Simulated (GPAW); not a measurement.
A run of GPAW 26.7.0 is set up as follows.

Contents of run.py:

```python
from ase import Atoms
from ase.dft.bandgap import bandgap
from ase.io import write
from ase.units import Bohr, GPa
from gpaw import GPAW, PW
from gpaw.elf import elf_from_dft_calculation

atoms = Atoms(['Ta', 'Ta', 'S', 'S', 'S', 'S'],
              cell=[[3.3385202152, 0.0, 0.0],
                    [-1.6692601076, 2.8912433174, 0.0],
                    [0.0, 0.0, 12.55107349]],
              scaled_positions=[[0.0, 0.0, 0.75],
                                [0.0, 0.0, 0.25],
                                [0.3333333333, 0.6666666667, 0.37346722],
                                [0.6666666667, 0.3333333333, 0.87346722],
                                [0.6666666667, 0.3333333333, 0.62653278],
                                [0.3333333333, 0.6666666667, 0.12653278]],
              pbc=True)

calc = GPAW(mode=PW(600),
            xc='LDA',
            kpts={'size': (9, 9, 3), 'gamma': True},
            occupations={'name': 'fermi-dirac', 'width': 0.05},
            nbands=45,
            convergence={'density': 1e-05, 'energy': 1e-05},
            maxiter=150,
            txt='gpaw.txt')
atoms.calc = calc
energy = atoms.get_potential_energy()
forces = atoms.get_forces()
stress = atoms.get_stress()
calc.write('gs.gpw')
write('result.traj', atoms)
print(f'Energy: {energy:.6f} eV')
print('Forces (eV/A):')
print(forces.round(4))
print('Stress (GPa):', (stress / GPa).round(3))
print('Fermi level:', round(calc.get_fermi_level(), 4), 'eV')
print(f'Gap: {bandgap(calc)[0]:.4f} eV, direct: {bandgap(calc, direct=True)[0]:.4f} eV')

# fields on the real-space grid
write('density.cube', atoms, data=calc.get_pseudo_density() * Bohr**3)
write('potential.cube', atoms, data=calc.get_electrostatic_potential())
write('elf.cube', atoms, data=elf_from_dft_calculation(calc).data)

path = atoms.cell.bandpath('GMKGALHA,LM,KH', npoints=60, eps=1e-4)
bs_calc = calc.fixed_density(kpts=path, symmetry='off', nbands=70,
                             convergence={'bands': 'CBM+6.0', 'eigenstates': 1e-6}, txt='bands.txt')
bs = bs_calc.band_structure()
bs.write('bs.json')
print(f'Gap on the path: {bandgap(bs_calc)[0]:.4f} eV')
```

Potentials or basis: the program's PAW data sets (release 1.2.1) made for this functional, pw.

Run with:

```sh
$ OMP_NUM_THREADS=1 python run.py
```

Q: What does it give for the pressure?

A: -5.6 GPa.

Q: What does it give for the band gap along the path?

A: None (metal or under the smearing width).

Q: What does it give for the largest force?

A: 0.285 eV/Å.

Levels at the corners of the path, in eV from the Fermi level:
```tsv
point	band 22	band 23	band 24	band 25	band 26	band 27
Γ	-1.30	-1.30	-0.37	0.68	1.61	3.17
M	-1.32	-1.16	-0.97	-0.38	-0.11	3.51
K	-2.48	-1.71	-1.71	0.67	0.67	2.24
Γ	-1.30	-1.30	-0.37	0.68	1.61	3.17
A	-1.31	-1.31	-1.31	1.32	1.32	3.21
L	-1.52	-1.24	-1.24	-0.18	-0.18	3.53
H	-2.67	-1.69	-1.69	0.69	0.69	2.26
A	-1.31	-1.31	-1.31	1.32	1.32	3.21
L	-1.52	-1.24	-1.24	-0.18	-0.18	3.53
M	-1.32	-1.16	-0.97	-0.38	-0.11	3.51
K	-2.48	-1.71	-1.71	0.67	0.67	2.24
H	-2.67	-1.69	-1.69	0.69	0.69	2.26
```

Caveat: spin-orbit coupling is left out, which moves the levels of the heavy elements.

Timing: the LDA band structure behind this (6 atoms in its input) took 4.3 min of wall time on one thread of Arm Neoverse V1. The host was shared with other jobs, which can slow a run.
